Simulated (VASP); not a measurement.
**ThAs: single point with PBE**

Crystal: ThAs.

```xyz
2
Lattice="0.0000 3.0010 2.9561 3.0010 0.0000 2.9561 3.0010 3.0010 0.0000" Properties=species:S:1:pos:R:3 pbc="T T T"
Th    0.0000    0.0000    0.0000
As    3.0010    3.0010    2.9561
```

The cell isn't the ideal one: z stretched by -1 % at fixed volume.

```json
{
 "Program": "VASP 6.6.1",
 "Task": "single point",
 "Functional": "PBE",
 "Potentials or basis": "VASP PAW PBE potentials, release 64 (Th, As)",
 "Cutoff": "520 eV",
 "k mesh": "11 × 11 × 11",
 "Occupations": "fermi-dirac, width 0.08 eV",
 "Spin": "no spin polarisation",
 "Dipole correction": "no",
 "Further INCAR settings": "ALGO = Normal; EDIFF = 1e-07; NBANDS = 16"
}
```

```
Pressure               : 2.3 GPa
Band gap on the k mesh : none (metal or under the smearing width)
```

Stress tensor (GPa, compression positive):
```
1.04 0.00 0.00
0.00 1.04 0.00
0.00 0.00 4.70
```

Levels at points of the mesh, in eV from the Fermi level:
| k point | band 7 | band 8 | band 9 | band 10 | band 11 | band 12 |
| --- | --- | --- | --- | --- | --- | --- |
| (0.00, 0.00, 0.00) | -1.58 | -1.52 | 0.09 | 0.09 | 0.23 | 1.13 |

Wall time 77 s on 1 thread of AMD EPYC 9R45 (Zen 5), with other jobs on the host, peak memory 0.25 GiB.

Caveat: spin-orbit coupling is left out, which moves the levels of the heavy elements.
